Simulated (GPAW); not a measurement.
Input of a GPAW 26.7.0 run:

Contents of run.py:

```python
from ase import Atoms
from ase.dft.bandgap import bandgap
from ase.io import write
from ase.units import GPa
from gpaw import GPAW, PW

atoms = Atoms(['Ti', 'Ti', 'P', 'P'],
              cell=[[4.2339101657, 0.0, 0.0],
                    [-2.1169550828, 3.6666737608, 0.0],
                    [0.0, 0.0, 4.870924]],
              scaled_positions=[[0.3333333333, 0.6666666667, 0.25],
                                [0.6666666667, 0.3333333333, 0.75],
                                [0.6666666667, 0.3333333333, 0.25],
                                [0.3333333333, 0.6666666667, 0.75]],
              pbc=True)

calc = GPAW(mode=PW(450),
            xc='LDA',
            kpts={'size': (6, 6, 5), 'gamma': True},
            occupations={'name': 'fermi-dirac', 'width': 0.05},
            nbands=33,
            maxiter=120,
            txt='gpaw.txt')
atoms.calc = calc
energy = atoms.get_potential_energy()
forces = atoms.get_forces()
stress = atoms.get_stress()
calc.write('gs.gpw')
write('result.traj', atoms)
print(f'Energy: {energy:.6f} eV')
print('Forces (eV/A):')
print(forces.round(4))
print('Stress (GPa):', (stress / GPa).round(3))
print('Fermi level:', round(calc.get_fermi_level(), 4), 'eV')
print(f'Gap: {bandgap(calc)[0]:.4f} eV, direct: {bandgap(calc, direct=True)[0]:.4f} eV')
```

Potentials or basis: the program's PAW data sets (release 1.2.1) made for this functional, pw.

Launch:

```sh
$ OMP_NUM_THREADS=1 python run.py
```

(1) Predict the pressure.

(2) Predict the band gap on the k mesh.

Results:

(1) -6.2 GPa.

(2) none (metal or under the smearing width).

Caveat: the cutoff is short for stress and forces, so pressures can be off by a GPa or more.

Timing: a run of the LDA single point behind this (4 atoms in its input) needed 16 s on one thread of Intel Xeon 6975P-C (Granite Rapids). The host was shared with other jobs.
